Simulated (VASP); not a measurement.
# CuO (Tenorite) (C2/c) in VASP: a series of runs, part 2 of 2

VASP 6.6.1.

## (3) Relaxation of cell and atoms, LDA

File INCAR:

```
ALGO     = Fast           # electronic algorithm
EDIFF    = 1E-7           # SCF threshold, eV
EDIFFG   = -0.005         # ionic threshold
ENCUT    = 600            # plane-wave cutoff, eV
IBRION   = 2              # ionic algorithm
ISIF     = 3              # what is computed and relaxed
ISMEAR   = -1             # smearing method
KPAR     = 2            
LASPH    = T              # aspherical terms in the spheres
LCHARG   = F              # write CHGCAR
LREAL    = F              # projectors in reciprocal space
LWAVE    = F              # write WAVECAR
NELM     = 100            # most SCF steps
NSW      = 60             # ionic steps
PREC     = Accurate       # precision mode
SIGMA    = 0.05           # smearing width, eV
```

File KPOINTS:

```
k-points
0
Gamma
  8 8 4
```

File POSCAR:

```
CuO
1.0
    2.3418500000     -1.7113000000      0.0000000000
    2.3418500000      1.7113000000      0.0000000000
   -0.8500274268      0.0000000000      5.0578693947
Cu O
2 2
Direct
    0.5000000000      0.0000000000      0.5000000000
    0.0000000000      0.5000000000      0.0000000000
    0.4184000000      0.5816000000      0.7500000000
    0.5816000000      0.4184000000      0.2500000000
```

Potentials or basis: VASP PAW LDA potentials, release 64 (Cu, O).

On the command line:

```sh
cat potpaw_LDA.64/Cu/POTCAR potpaw_LDA.64/O/POTCAR > POTCAR
mpirun -np 2 vasp_std > vasp.out
```

Run time: 20 min. Hardware: 2 MPI ranks of Intel Xeon Platinum 8259CL at 2.50GHz (Skylake/Cascade Lake), shared host; peak memory 0.2 GiB.

It converged, with:

```yaml
Free_energy: -23.3452 eV
Relaxed_volume: 10.30 Å³/atom
Relaxed_cell: a = 2.854 Å, b = 2.854 Å, c = 5.060 Å, α = 90.13°, β = 90.13°, γ = 88.24°
Space_group_after_relaxing_to_0.05_Å: Cccm (No. 66)
Energy_gained_by_relaxing: 45.7 meV/atom
Ionic_steps: 42
Pressure_after_relaxing: 0.0 GPa
Band_gap_on_the_k_mesh: none (metal or under the smearing width)
```

Stress tensor (GPa, compression positive):
```
 0.04  0.00  0.01
 0.00 -0.04  0.00
 0.01  0.00  0.07
```

Step by step:
| step | energy change (eV) | largest force (eV/Å) | pressure (GPa) | volume (Å³) |
| --- | --- | --- | --- | --- |
| 1 | 0.0000 | 0.4420 | -8.94 | 40.54 |
| 3 | -0.0653 | 0.2301 | 0.62 | 38.67 |
| 5 | -0.0723 | 0.1587 | 0.79 | 38.74 |
| 7 | -0.0870 | 0.0116 | 0.23 | 39.21 |
| 9 | -0.1126 | 0.1583 | -5.05 | 41.20 |
| 11 | -0.1203 | 0.1585 | -4.84 | 41.33 |
| 13 | -0.1474 | 0.1391 | -4.30 | 41.83 |
| 15 | -0.1570 | 0.1037 | -4.03 | 42.09 |
| 17 | -0.1691 | 0.0678 | -0.06 | 41.12 |
| 19 | -0.1701 | 0.0649 | 0.07 | 41.09 |
| 21 | -0.1729 | 0.0456 | -0.22 | 40.98 |
| 23 | -0.1737 | 0.0518 | 0.21 | 40.94 |
| 25 | -0.1748 | 0.0579 | 0.93 | 40.80 |
| 27 | -0.1774 | 0.0703 | 0.34 | 40.96 |
| 29 | -0.1777 | 0.0976 | -2.10 | 41.53 |
| 31 | -0.1805 | 0.0783 | -0.63 | 41.23 |
| 33 | -0.1824 | 0.0072 | 0.28 | 41.11 |
| 35 | -0.1828 | 0.0141 | 0.02 | 41.16 |
| 37 | -0.1828 | 0.0051 | -0.04 | 41.19 |
| 39 | -0.1829 | 0.0046 | 0.07 | 41.17 |
| 41 | -0.1829 | 0.0025 | 0.04 | 41.18 |
| 42 | -0.1829 | 0.0004 | 0.02 | 41.19 |

Final structure:
```
Cu O
1.0
     2.04309   -1.98673    0.15378
     2.04309    1.98673    0.15378
    -0.39556    0.00000    5.04426
Cu O
2 2
Direct
  0.50000 0.00000 0.50000
  0.00000 0.50000 0.00000
  0.49917 0.50083 0.75000
  0.50083 0.49917 0.25000
```

Levels at points of the mesh, in eV from the Fermi level:
```tsv
k point	band 15	band 16	band 17	band 18	band 19	band 20
(0.00, 0.00, 0.00)	-2.53	-2.13	0.65	0.73	1.62	6.13
(0.50, 0.00, 0.00)	-1.74	-1.65	0.22	0.45	3.38	6.07
(0.50, 0.50, 0.00)	-1.70	-1.31	-1.29	1.20	1.78	7.10
(0.00, 0.00, 0.50)	-1.69	-1.69	0.05	0.05	3.66	3.66
(0.50, 0.00, 0.50)	-2.22	-2.00	-0.13	0.70	4.14	6.06
(0.50, 0.50, 0.50)	-1.55	-1.55	-0.52	-0.52	3.77	3.77
```

Caveat: the run has no spin polarisation; semilocal functionals often make such compounds metallic where correlation or magnetic order opens a gap, which also shifts bond lengths. With open d or f shells a metallic result of LDA can be an artefact of self-interaction; +U or a hybrid may open a gap.

## (4) Single point, PBE

File INCAR:

```
SYSTEM = CuO
PREC = Accurate ; ENCUT = 520
EDIFF = 1E-7 ; ISMEAR = 0
SIGMA = 0.022 ; LREAL = .False.
LASPH = .True. ; NELM = 100
ALGO = Normal ; ISIF = 2
LWAVE = .False. ; LCHARG = .False.
GGA = PE ; NBANDS = 25
```

File KPOINTS:

```
Automatic mesh
0
Gamma
  10 10 5
  0 0 0
```

POSCAR is that of step 3.

Potentials or basis: VASP PAW PBE potentials, release 64 (Cu, O).

On the command line:

```sh
cat potpaw_PBE.64/Cu/POTCAR potpaw_PBE.64/O/POTCAR > POTCAR
mpirun -np 1 vasp_std > vasp.out
```

OUTCAR:

```text
SYSTEM = CuO
   PREC = Accurate
   ENCUT = 520
   EDIFF = 1E-7
   ISMEAR = 0
   LREAL = .False.
   LASPH = .True.
   NELM = 100
   ISIF = 2
   GGA = PE

 ion  position               nearest neighbor table
   1  0.500  0.000  0.500-   3 1.95   4 1.95   4 1.96   3 1.96
   2  0.000  0.500  0.000-   4 1.95   3 1.95   4 1.96   3 1.96
   3  0.418  0.582  0.750-   2 1.95   1 1.95   2 1.96   1 1.96
   4  0.582  0.418  0.250-   1 1.95   2 1.95   2 1.96   1 1.96

  LATTYP: Found a base centered monoclinic cell.
 ALAT       =     4.6837000000
 B/A-ratio  =     0.7307470589
 C/A-ratio  =     1.0950317057
 COS(beta)  =    -0.1657361228

  Lattice vectors:

 A1 = (   2.3418500000,  -1.7113000000,   0.0000000000)
 A2 = (   2.3418500000,   1.7113000000,   0.0000000000)
 A3 = (  -0.8500274268,   0.0000000000,   5.0578693947)

Analysis of symmetry for initial positions (statically):
=====================================================================
 Subroutine PRICEL returns:
 Original cell was already a primitive cell.

 Routine SETGRP: Setting up the symmetry group for a
 base centered monoclinic supercell.

 Subroutine GETGRP returns: Found  4 space group operations
[... 176 lines left out ...]
 cond. band min:       5.7220190655   @ k =   0.5000   0.2000   0.4000
 fundamental gap:      0.0179540079
 Fermi energy:         5.7116359942

 k-point     1 :       0.0000    0.0000    0.0000
  band No.  band energies     occupation
      1     -14.2150      2.00000
      2     -12.8886      2.00000
      3      -2.4337      2.00000
      4       0.1582      2.00000
      5       0.5543      2.00000
      6       2.4024      2.00000
[... 661 lines left out ...]
     24      19.0983      0.00000
     25      20.1580      0.00000

 [... further k-points ...]

------------------------ aborting loop because EDIFF is reached ----------------------------------------

  FORCE on cell =-STRESS in cart. coord.  units (eV):
  Direction    XX          YY          ZZ          XY          YZ          ZX
  --------------------------------------------------------------------------------------
  -------------------------------------------------------------------------------------
  Total        1.5892007      1.8146230      1.4121149      0.0000000      0.0000000     -0.3410027
  in kB       62.8067775     71.7156860     55.8081706      0.0000000      0.0000000    -13.4767604
  external PRESSURE =      63.4435447 kB  Pullay stress =       0.0000000 kB

 VOLUME and BASIS-vectors are now :
 -----------------------------------------------------------------------------
  energy-cutoff  :      520.00
  volume of cell :       40.54
      direct lattice vectors                 reciprocal lattice vectors
     2.341850000 -1.711300000  0.000000000     0.213506416 -0.292175539  0.035881968
     2.341850000  1.711300000  0.000000000     0.213506416  0.292175539  0.035881968
    -0.850027427  0.000000000  5.057869395     0.000000000  0.000000000  0.197711709

 POSITION                                       TOTAL-FORCE (eV/Angst)
 -----------------------------------------------------------------------------------
      0.74591     -0.85565      2.52893         0.000000      0.000000      0.000000
      1.17092      0.85565      0.00000         0.000000     -0.000000      0.000000
      1.70433      0.27928      3.79340        -0.000000     -0.218438      0.000000
      2.12934     -0.27928      1.26447         0.000000      0.218438      0.000000
 -----------------------------------------------------------------------------------
    total drift:                                0.000000      0.000000     -0.000000

  FREE ENERGIE OF THE ION-ELECTRON SYSTEM (eV)
  ---------------------------------------------------
  free  energy   TOTEN  =       -19.5214481495 eV

  energy  without entropy=      -19.5208185278  energy(sigma->0) =      -19.52113334
```

Wall time 97 s (1 thread of AMD EPYC 9R14 (Zen 4), shared host); peak memory 0.21 GiB.

Results:

```yaml
Free_energy: -19.5214 eV
Pressure: 6.3 GPa
Largest_force: 0.218 eV/Å
Band_gap_on_the_k_mesh: none (metal or under the smearing width)
```

Forces in eV/Å, atoms in the order of the input:
```
Cu   0.000  0.000  0.000
Cu   0.000  0.000  0.000
O    0.000 -0.218  0.000
O    0.000  0.218  0.000
```

Caveat: the run has no spin polarisation; semilocal functionals often make such compounds metallic where correlation or magnetic order opens a gap, which also shifts bond lengths.

## (5) The runs side by side

```tsv
task	level	potentials or basis	cell	k mesh	cutoff (eV)	smearing	ladder	gap on the mesh (eV)	pressure (GPa)	largest force (eV/Å)
single point	PBE	VASP PAW PBE potentials, release 64 (Cu, O)	as given	10 × 10 × 5	520	gaussian 0.023 eV	-	none	6.4	0.22
relaxation of cell and atoms	LDA	VASP PAW LDA potentials, release 64 (Cu, O)	relaxed	8 × 8 × 4	600	fermi-dirac 0.05 eV	gaps	none	0.0	-
single point	PBE	VASP PAW PBE potentials, release 64 (Cu, O)	as given	10 × 10 × 5	520	gaussian 0.022 eV	-	none	6.3	0.22
```

Alike in all rows: no spin polarisation.

Caveats: the run has no spin polarisation; semilocal functionals often make such compounds metallic where correlation or magnetic order opens a gap, which also shifts bond lengths.

Total energies depend on the potentials used, so only differences within one code and one set of settings carry meaning.
